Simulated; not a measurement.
Crystal: NiO.

```
Ni O
1.0
     0.00000    2.08590    2.08590
     2.08590    0.00000    2.08590
     2.08590    2.08590    0.00000
Ni O
1 1
Direct
  0.00000 0.00000 0.00000
  0.50000 0.50000 0.50000
```

Base run:

* Program: an electronic-structure code
* Functional: PBEsol
* Potentials or basis: all-electron LAPW, scalar-relativistic
* Cutoff: 378 eV (chosen from the basis error)
* Basis error allowed: 0.001 eV/atom
* k mesh: 11 × 11 × 11
* Occupations: fermi-dirac, width 0.05 eV
* Spin: collinear spin, ferromagnetic start
* Starting moments: [1.0, 0.0] μB

Its results: pressure -6.8 GPa; net moment 1.48 μB per cell; site moments Ni +1.24; O +0.23 μB.

**Question.** The run is repeated on the same cell with these changes: functional from PBEsol to r2SCAN. What comes out?

**Answer.** Pressure 2.5 GPa; net moment 2.00 μB per cell; site moments Ni +1.71; O +0.28 μB.

Caveats: a cell with one magnetic atom can't hold antiferromagnetic order, which such compounds often take.

Wall-clock times with 2 atoms in the input: PBEsol band structure, 15 s; r2SCAN band structure, 30 s. They ran on 2 threads of Arm Neoverse V2. This isn't a like-for-like benchmark. The hosts were shared, so the times are rough. The program was a development build.
